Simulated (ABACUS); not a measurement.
Crystal: Si.

```
CELL_PARAMETERS angstrom
0.00000 2.72185 2.72185
2.72185 0.00000 2.72185
2.72185 2.72185 0.00000
ATOMIC_POSITIONS crystal
Si 0.50000 0.50000 0.50000
Si 0.75000 0.75000 0.75000
```

Base run:

```yaml
Program: ABACUS 3.10.1
Functional: r2SCAN
Potentials_or_basis: SG15 ONCV 1.2 PBE
Cutoff: 939 eV
Density_cutoff: 3755 eV
Basis: plane waves
k_mesh: 5 × 5 × 5
Occupations: fermi-dirac, width 0.05 eV
Spin: no spin polarisation
```

Its results: band gap on the k mesh 0.71 eV, indirect (least direct gap 2.71 eV); pressure 1.0 GPa.

Problem. The run is repeated on the same cell with these changes: functional from r2SCAN to M06-L. What comes out?

Solution. Band gap on the k mesh 1.00 eV, indirect (least direct gap 3.14 eV); pressure 0.4 GPa.

Caveats: the potentials were made for another functional, which shifts forces and pressure; an odd mesh through Γ misses points on the zone boundary, where band edges often lie.

Wall time of the runs with 2 atoms in the input: r2SCAN band structure, 5.3 s; M06-L band structure, 16 s. They ran on 4 MPI ranks of Intel Xeon Platinum 8488C (Sapphire Rapids). This isn't a like-for-like benchmark. The hosts were shared with other jobs, which can slow a run.
